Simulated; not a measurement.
## Two inputs for Na2AlZnF7

This input was run with an electronic-structure code:

```yaml
crystal:
  lattice:
    - [-3.546, 5.046, 3.6685]
    - [3.546, -5.046, 3.6685]
    - [3.546, 5.046, -3.6685]
  atoms:
    - { symbol: Na, position: [0.0, 0.0, 0.5] }
    - { symbol: Na, position: [0.0, 0.5, 0.0] }
    - { symbol: Na, position: [0.0, 0.0, 0.0] }
    - { symbol: Na, position: [0.5, 0.0, 0.5] }
    - { symbol: Al, position: [0.5, 0.5, 0.0] }
    - { symbol: Al, position: [0.0, 0.5, 0.5] }
    - { symbol: Zn, position: [0.5, 0.5, 0.5] }
    - { symbol: Zn, position: [0.5, 0.0, 0.0] }
    - { symbol: F, position: [0.8260261343, 0.6255997219, 0.575025939] }
    - { symbol: F, position: [0.5505737829, 0.2510001953, 0.924974061] }
    - { symbol: F, position: [0.1739738657, 0.7489998047, 0.7995735876] }
    - { symbol: F, position: [0.4494262171, 0.3744002781, 0.7004264124] }
    - { symbol: F, position: [0.1739738657, 0.3744002781, 0.424974061] }
    - { symbol: F, position: [0.4494262171, 0.7489998047, 0.075025939] }
    - { symbol: F, position: [0.8260261343, 0.2510001953, 0.2004264124] }
    - { symbol: F, position: [0.5505737829, 0.6255997219, 0.2995735876] }
    - { symbol: F, position: [0.3706645603, 0.1206645603, 0.25] }
    - { symbol: F, position: [0.6293354397, 0.8793354397, 0.75] }
    - { symbol: F, position: [0.1403916387, 0.7238998598, 0.4164917789] }
    - { symbol: F, position: [0.8074080809, 0.7238998598, 0.0835082211] }
    - { symbol: F, position: [0.8596083613, 0.2761001402, 0.5835082211] }
    - { symbol: F, position: [0.1925919191, 0.2761001402, 0.9164917789] }
kpoints:
  mp_grid: { grid: [4, 4, 4] }
scf:
  occupations: { method: tetrahedron }
hamiltonian:
  xc: r2scan
  pseudopotentials: { kind: paw }
output:
  forces: true
  stress: true
  populations: true
  efg:
    quadrupole_moments_barn: { Na: 0.104, Al: 0.1466, Zn: 0.122 }
    contact_densities: true
  write_density: true
  write_potential: true
  elf: true
  volumetric_format: npy
```

It converged. Of its output the block on the nuclei alone is shown, without the SCF iterations, energies, forces and stress (one atom of each set):

```
--- PAW observables at the nuclei: V_zz in 10²¹ V/m², potentials from the cell's mean, atoms counted from 1 ---
  atom   1  Na V_zz =    +0.903134   η = 0.0681   by run symmetry: allowed   C_q = +2.2711 MHz
            electrostatic potential = -977.734491 V   contact ρ = 5891.941607 e/Å³
  atom   3  Na V_zz =    -1.669815   η = 0.2633   by run symmetry: allowed   C_q = -4.1991 MHz
            electrostatic potential = -978.390664 V   contact ρ = 5892.251673 e/Å³
  atom   5  Al V_zz =    +0.692494   η = 0.3585   by run symmetry: allowed   C_q = +2.4547 MHz
            electrostatic potential = -1224.473841 V   contact ρ = 10059.329712 e/Å³
  atom   7  Zn V_zz =    -2.343953   η = 0.2424   by run symmetry: allowed   C_q = -6.9145 MHz
            electrostatic potential = -3941.222696 V   contact ρ = 166418.328557 e/Å³
  atom   9  F  V_zz =    +7.468273   η = 0.4752   by run symmetry: allowed
            electrostatic potential = -735.698774 V   contact ρ = 3119.231696 e/Å³
  atom  17  F  V_zz =    +4.900254   η = 0.9079   by run symmetry: allowed
            electrostatic potential = -736.261189 V   contact ρ = 3120.177346 e/Å³
  atom  19  F  V_zz =    +6.435526   η = 0.0636   by run symmetry: allowed
            electrostatic potential = -736.214786 V   contact ρ = 3118.978055 e/Å³
```

(1) Can these gradients be trusted, and how do they compare with a run on standard settings?

## Answers

(1) Yes, as results of these settings. Against the standard input the change is `hamiltonian.xc`: pbe → r2scan; `scf.occupations.width`: 0.02 → not typed; `scf.occupations.method`: fermi_dirac → tetrahedron. A site carries the number of its first atom; V_zz in 10²¹ V/m².

| site | V_zz standard | η standard | V_zz here | η here |
| --- | --- | --- | --- | --- |
| Na1 | 0.85 | 0.07 | 0.90 | 0.07 |
| Na3 | -1.56 | 0.27 | -1.67 | 0.26 |
| Al | 0.69 | 0.34 | 0.69 | 0.36 |
| Zn | -2.28 | 0.24 | -2.34 | 0.24 |
| F9 | 7.83 | 0.46 | 7.47 | 0.48 |
| F17 | 5.53 | 0.84 | 4.90 | 0.91 |
| F19 | 6.53 | 0.07 | 6.44 | 0.06 |

The largest change of V_zz is on F17, from 5.53 to 4.90. In per cent, |V_zz| changes by +6 to +7 on Na, 0 on Al, +3 on Zn, -11 to -2 on F (all sites that start above 0.5). The cutoff that the program takes moves with it, from 420 to 500 eV. New warnings: band table not solved further, tetrahedron derivatives may miss energy slope.

Time and hardware: of two timed runs behind this (inputs of 22 atoms), the shorter took 85 s of wall time and the longer 1.7 min, on one thread of Arm Neoverse V2. Launch command: `dft run input.yaml --threads 1 --pin off --max-ram 3072MiB --backend cpu --events-out ev --progress --plain --runs-dir out`. The hosts were shared, so the times are rough. The program was a development build.
